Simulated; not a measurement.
Stress against strain in Ga

```xyz
2
Lattice="1.3830 -4.0265 0.0000 1.3830 4.0265 0.0000 -0.1174 0.0000 3.3299" Properties=species:S:1:pos:R:3 pbc="T T T"
Ga    1.3536   -2.9716    0.8325
Ga    1.2949    2.9716    2.4974
```

Atom numbers follow the list: Ga1, Ga2.

The cell is a measured one (Crystallography Open Database entry 9011089); the temperature and pressure of the measurement aren't taken into account, and nothing was relaxed.

Method: DFT, PBE, all-electron LAPW, scalar-relativistic.

Numerical set-up: a Γ-centred 14×14×11 k mesh, Fermi–Dirac smearing of 0.03 eV, basis error target 0.5 meV/atom, no spin polarisation.

The strain is applied along the Cartesian axes of the cell as listed (the other components stay zero). Fractional coordinates are held (clamped ions).

σ is the change of stress from the unstrained cell, whose pressure is 1.76 GPa (positive in compression); in σ tension is positive, so slopes are stress–strain coefficients at that pressure. In a metal the k mesh adds noise.

Only quantities that a quadratic follows smoothly over the whole series are listed; rougher ones are left out.

```csv
εxx = εyy,σzz (GPa),σxx (GPa)
-0.0300,-3.08,-4.73
-0.0200,-1.75,-3.03
0.0000,0.00,0.00
0.0100,1.00,1.01
0.0200,1.81,1.99
0.0300,2.49,2.97
```

(1) Fit the series and read off the stiffness at zero strain.

(2) One run, at εxx = εyy = -0.0100, is withheld. Predict its row.

## Answers

(1) Least-squares fits y = p0 + p1 x + p2 x² to the rows give σzz (GPa): p1 = 91.7, p2 = -400; σxx (GPa): p1 = 127, p2 = -880. So C13 + C23 = 92 GPa and C11 + C12 = 127 GPa, for these axes.

(2) The fits give -0.85, -1.47; the run gave -0.84, -1.39.

Cost: 7 timed runs behind this (inputs of 2 atoms) needed 72 s to 2.6 min of wall time each (median 88 s), on one thread of various Arm Neoverse and Intel Xeon processors. Launch command: `dft run input.yaml --threads 1 --pin off --max-ram 3072MiB --backend cpu --events-out ev --progress --plain --runs-dir out`. The hosts were shared with other jobs. The program was a development build.
